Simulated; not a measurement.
# ScGa3: properties at the relaxed cell

One table from this session's results is given with a row withheld; the runs are named, their logs left out.

Computed with an electronic-structure code (DFT PBEsol, scalar-relativistic, plane waves, PAW, unless a step's input says otherwise).

1 further run of the same task is left out (set aside as unsound or not needed).

## The starting structure

Symmetry: Pm-3m, No. 221, cubic system. Conventional cell: a = 4.049 Å, b = 4.049 Å, c = 4.049 Å, α = 90.00°, β = 90.00°, γ = 90.00°. Sc (site symmetry m-3m) has 12 Ga at 2.86 Å as nearest neighbours. Ga (site symmetry 4/mmm) has 4 Sc at 2.86 Å and 8 Ga at 2.86 Å as nearest neighbours.

Coordinates:

```
Sc Ga
1.0
     4.04857    0.00000    0.00000
     0.00000    4.04857    0.00000
     0.00000    0.00000    4.04857
Sc Ga
1 3
Direct
  0.00000 0.00000 0.00000
  0.00000 0.50000 0.50000
  0.50000 0.00000 0.50000
  0.50000 0.50000 0.00000
```

This cell was relaxed beforehand with the same method: volume 16.59 Å³/atom, gap on the mesh none (metal).

The first run:

File input.yaml:

```yaml
crystal:
  lattice:
    - [4.0485723025, 0.0, 0.0]
    - [0.0, 4.0485723025, 0.0]
    - [0.0, 0.0, 4.0485723025]
  atoms:
    - { symbol: Sc, position: [0.0, 0.0, 0.0] }
    - { symbol: Ga, position: [0.0, 0.5, 0.5] }
    - { symbol: Ga, position: [0.5, 0.0, 0.5] }
    - { symbol: Ga, position: [0.5, 0.5, 0.0] }
basis:
  ecutwfc: 420
kpoints:
  mp_grid: { grid: [10, 10, 10] }
  band_path:
    path:
      - [[0.0, 0.0, 0.0], [0.0, 0.5, 0.0], [0.5, 0.5, 0.0], [0.0, 0.0, 0.0], [0.5, 0.5, 0.5], [0.0, 0.5, 0.0]]
      - [[0.5, 0.5, 0.5], [0.5, 0.5, 0.0]]
    npoints: 14
hamiltonian:
  xc: pbesol
scf:
  occupations: { method: gaussian, width: 0.1 }
  n_extra_bands: 10
output:
  forces: true
  stress: true
  eigenvalues: true
  populations: true
  dos: { projected: true, de: 0.02, nscf_kmesh: { grid: [15, 15, 15] } }
  bader: true
```

On the command line:

```sh
dft run input.yaml --threads 1 --pin off --max-ram 2560MiB --backend cpu --events-out ev --progress --plain --runs-dir out
```

Among the steps run: Bands, states and charges; The cell as listed, for comparison; The cell scaled to 0.97 of its volume; Point at V/V0 = 1.03; Volume × 0.94; Point at V/V0 = 1.06; Volume × 0.91; Volume × 1.10; Volume × 0.88.

One table of the session follows, with a row left open; its other results are not shown here.

It belongs to the step «Equation of state». 

| volume (Å³/atom) | energy above the lowest point (meV/atom) | pressure (GPa) |
| --- | --- | --- |
| 14.599 | 77.8 | 13.95 |
| 15.097 | 41.6 | 9.58 |
| 15.595 | 17.7 | 5.93 |
| 16.092 | ? | ? |
| 16.590 | 0.0 | 0.00 |
| 17.088 | 3.9 | -2.35 |
| 17.585 | 14.4 | -4.32 |
| 18.249 | 37.0 | -6.48 |

Estimate the missing values for volume (Å³/atom) = 16.092.

Worked estimate for «energy above the lowest point (meV/atom)». A straight line through the neighbours (15.595, 17.7) and (16.590, 0.0) gives 17.7 + (0.0 − 17.7) × (16.092 − 15.595) / (16.590 − 15.595) = 8.9; a parabola fitted to 4 rows on both sides gives 4.2.

As computed: energy above the lowest point (meV/atom): 4.2; pressure (GPa): 2.77. In «energy above the lowest point (meV/atom)» the line misses by +4.7 and the parabola by 0.0.

Wall times with 4 atoms in the input, where recorded: PBEsol single point (9 runs), 4.8 to 33 s each on one thread of Arm Neoverse V2; PBEsol cell relaxation, 53 s on one thread of Intel Xeon Platinum 8259CL (Skylake/Cascade Lake). The times give a sense of scale, and aren't a controlled comparison. The hosts were shared with other jobs. The program was a development build.
